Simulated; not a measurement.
Hf2AlSi:

```
Hf Si Al
1.0
     3.82768    0.00000    0.00000
     0.00000    1.89009    5.04267
     0.00000   -1.89009    5.04267
Hf Si Al
2 1 1
Direct
  0.00000 0.14667 0.14667
  0.50000 0.85382 0.85382
  0.00000 0.42117 0.42117
  0.50000 0.57834 0.57834
```

The cell comes from a database or a generator and needn't be the stable form of this composition.

Base run:

| Quantity | Value |
| --- | --- |
| Program | unnamed code |
| Functional | r2SCAN |
| Potentials or basis | all-electron LAPW, scalar-relativistic |
| Cutoff | 196 eV (chosen from the basis error) |
| Basis error allowed | 0.002 eV/atom |
| k mesh | 7 × 8 × 8 |
| Occupations | fermi-dirac, width 0.05 eV |
| Spin | no spin polarisation |

Its results: pressure -2.0 GPa; largest force 0.065 eV/Å.

The run is repeated on the same cell with these changes: functional from r2SCAN to PBEsol. What comes out?

Pressure -4.0 GPa; largest force 0.095 eV/Å.

Wall time of the runs with 4 atoms in the input: PBEsol band structure, 83 s; r2SCAN band structure, 94 s. They ran on 2 threads of Arm Neoverse V2. The times give a sense of scale, and aren't a controlled comparison. The hosts were shared, so the times are rough. The program was a development build.
